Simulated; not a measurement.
## AlAs under changes of volume

One of the cells (18.577 Å³/atom); the others are scaled copies at fixed shape and fractional positions:

```
CELL_PARAMETERS angstrom
0.00000 2.64846 2.64846
2.64846 0.00000 2.64846
2.64846 2.64846 0.00000
ATOMIC_POSITIONS crystal
As 0.00000 0.00000 0.00000
Al 0.50000 0.50000 0.50000
```

Measurements of this composition are mostly on another form, of space group No. 216.

- Program: an electronic-structure code
- Functional: PBE
- Potentials or basis: built-in PAW
- Cutoff: 420 eV (not typed: the program's choice for these potentials)
- k mesh: 9 × 9 × 9
- Occupations: fermi-dirac, width 0.05 eV
- Spin: no spin polarisation

| volume (Å³/atom) | energy over the lowest point (meV/atom) | pressure (GPa) |
| --- | --- | --- |
| 17.462 | 19.44 | 6.0 |
| 17.834 | 8.35 | 3.8 |
| 18.206 | 2.04 | 1.9 |
| 18.577 | 0.00 | 0.1 |
| 18.949 | ? | ? |
| 19.320 | 6.89 | -2.8 |
| 19.692 | 15.01 | -4.0 |

Task: What does the run at 18.949 Å³/atom give?

Result: Energy over the lowest point 1.76 meV/atom; pressure -1.4 GPa.

Worked out: A Birch-Murnaghan fit of order 3 (a polynomial in V^(-2/3)) to the other rows has its minimum at 18.58 Å³/atom with B0 = V·E''(V) = 81 GPa and B' = 4.8. It gives 1.76 meV/atom at 18.949 Å³/atom, against the run's 1.76, and -dE/dV = -1.5 GPa, against -1.4.

Energies are extrapolated to zero smearing.

Cost: 7 timed runs behind this (PBE single point; inputs of 2 atoms) needed 0.72 to 0.97 s of wall time each (median 0.77 s), on 2 threads of Arm Neoverse V1. Launch command: `dft run input.yaml --threads 2 --pin off --max-ram 5120MiB --backend cpu --events-out ev --progress --plain --runs-dir out`. The hosts were shared, so the times are rough. The program was a development build.
